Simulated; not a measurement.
## In: the effect of functional

The system is In.

```
In
1.0
    -1.88253    1.88253    1.88253
     1.88253   -1.88253    1.88253
     1.88253    1.88253   -1.88253
In
1
Direct
  0.00000 0.00000 0.00000
```

This isn't the form of In at room conditions, which is tetragonal.

Alike in all runs:

```yaml
Program: an electronic-structure code
Task: band structure
Potentials_or_basis: all-electron LAPW, scalar-relativistic
Cutoff: 178 eV (chosen from the basis error)
Basis_error_allowed: 0.001 eV/atom
k_mesh: 10 × 10 × 10
Occupations: fermi-dirac, width 0.05 eV
Spin: no spin polarisation
```

Problem. One run gave: pressure -0.2 GPa. Which functional did it use?
A. r2SCAN
B. PBEsol
C. LDA

Solution. A.

```tsv
functional	pressure (GPa)
PBEsol	-1.3
LDA	-2.8
r2SCAN	-0.2
```

Run times: 3 timed runs behind this needed 4.3 to 6.6 s of wall time each, on one thread of Arm Neoverse V1. The hosts were shared, and the program was a development build.
